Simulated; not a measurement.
## InP: from supercell energies to defect levels (Bi on the In site)

All numbers below come from DFT PBE, scalar-relativistic, plane waves, PAW. (420 eV cutoff, 2×2×2 k-mesh, Gaussian smearing of 0.01 eV, collinear spin in charge +1 alone)

Host crystal, relaxed:

```
CELL_PARAMETERS angstrom
4.20747 0.00000 0.00000
-2.10374 3.64378 0.00000
0.00000 0.00000 6.90212
ATOMIC_POSITIONS crystal
In 0.66667 0.33333 0.50010
In 0.33333 0.66667 0.00010
P 0.66667 0.33333 0.87490
P 0.33333 0.66667 0.37490
```

The Bi on the In site was set at (0.667, 0.333, 0.500) of the host cell, in a supercell of 48 sites (1270 Å³), relaxed at fixed cell in each charge q. The host's Kohn–Sham gap is 0.50 eV and its static dielectric constant 14.2 (mean). For each charge: the supercell's free energy over the neutral one with q electrons exchanged at the valence band top, F(q) − F(0) + qE_v; the image-charge term; and the term that aligns the potential far from the defect with the host's.

Spin-orbit coupling is left out, which matters for the bands and energies of heavy elements.

```tsv
q	F(q) − F(0) + qE_v (eV)	image charge (eV)	alignment (eV)
+2	-0.722	0.531	0.113
+1	-0.462	0.133	0.090
0	0.000	0.000	0.000
```

Problem. Add the terms and find the levels between neighbouring charges, ε(q/q′) = [A(q′) − A(q)]/(q − q′), with and without the two corrections.

Solution. A(q): -0.078 eV for +2, -0.239 eV for +1, 0.000 eV for 0.
| level | corrected (eV over E_v) | uncorrected (eV) |
| --- | --- | --- |
| (+2/+1) | -0.16 | 0.26 |
| (+1/0) | 0.24 | 0.46 |

As a check, a point charge in a simple cubic cell of this volume has q²αe²/(2εL) = 0.132 q² eV (e² = 14.40 eV Å, α = 2.837, L = 10.83 Å); the shape of the real cell and the anisotropy of ε can change it somewhat. The term grows as q², so it pushes donor levels down and acceptor levels up.

Problem. Which of these charges is lowest with the Fermi level at the valence band top, at mid-gap and at the conduction band bottom?

Solution. The line A(q) + qE_F that lies lowest gives the charge: +1 at E_F = 0.00 eV, 0 at E_F = 0.25 eV, 0 at E_F = 0.50 eV. (+2/+1) falls outside this Kohn–Sham gap, so the change of charge isn't reached within it; the real gap is usually wider and may hold a localised level, while a level that comes from a carrier in the host's bands only marks the band edge and moves with it. In charge +2, +1 the cell has partly filled levels, from a carrier spread over the host's bands, a defect level that the small cell broadens into a band, or a degenerate defect level that the symmetric start can't split, so the levels beside it are doubtful. In charge +2 the extra carrier may sit in the host's bands, sampled away from their edge; a term of -0.16 eV would put the level beside it at that edge (it also undoes corrections that don't apply to a spread carrier) and isn't included above. Charges beyond those computed could lie lower near the band edges.

Problem. The neutral defect forms at 1.51 eV with atoms taken from and returned to the elements. What are the formation energies at those three Fermi levels, and what share of sites would hold the defect at 1200 K with E_F at mid-gap, if the host still stood at that temperature?

Solution. E_f = E_f(0) + A(q) + qE_F = 1.27, 1.51, 1.51 eV. In the dilute limit the share is exp(−E_f/k_BT) = exp(−1.511/0.1034) = 4.5×10⁻⁷, leaving out degeneracy and vibrational entropy. Both elements stand at their elemental potentials, a limit that the host or competing compounds often put out of reach. The small cell and the narrow Kohn–Sham gap leave errors of tenths of an eV or more, which change the share by orders of magnitude.

Cost: 4 runs of about 56 core-minutes in all, on Arm Neoverse V2 (shared hosts).